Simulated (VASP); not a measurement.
Input of a VASP 6.6.1 run:

INCAR

```
ALGO     = Normal         # electronic algorithm
EDIFF    = 1E-6           # SCF threshold, eV
ENCUT    = 520            # plane-wave cutoff, eV
GGA      = RP             # functional
ISIF     = 2              # what is computed and relaxed
ISMEAR   = 0              # smearing method
LASPH    = True           # aspherical terms in the spheres
LCHARG   = False          # write CHGCAR
LREAL    = False          # projectors in reciprocal space
LWAVE    = False          # write WAVECAR
NBANDS   = 20             # bands
NELM     = 60             # most SCF steps
PREC     = Accurate       # precision mode
SIGMA    = 0.05           # smearing width, eV
```

KPOINTS

```
k-points
0
Gamma
  10 10 6
```

Contents of POSCAR:

```
Ta2C
1.0
    3.1059000000      0.0000000000      0.0000000000
   -1.5529500000      2.6897883016      0.0000000000
    0.0000000000      0.0000000000      4.9464000000
Ta C
2 1
Cartesian
    1.5529500002      0.8965961004      3.6998577360
   -0.0000000002      1.7931922012      1.2465422640
    0.0000000000      0.0000000000      0.0000000000
```

Potentials or basis: VASP PAW PBE potentials, release 64 (Ta_pv, C).

Command:

```bash
$ cat potpaw_PBE.64/Ta_pv/POTCAR potpaw_PBE.64/C/POTCAR > POTCAR
$ mpirun -np 1 vasp_std > vasp.out
```

(1) What does it give for the largest force?

(2) Predict the band gap on the k mesh.

Answers

(1) 0.302 eV/Å.

(2) none (metal or under the smearing width).

Caveat: the PAW data sets were made with another functional, which shifts forces and pressure a little.

Time and hardware: the RPBE single point behind this (3 atoms in its input) took 36 s on one MPI rank of Intel Xeon Platinum 8488C (Sapphire Rapids). The host was shared, so the time is rough.
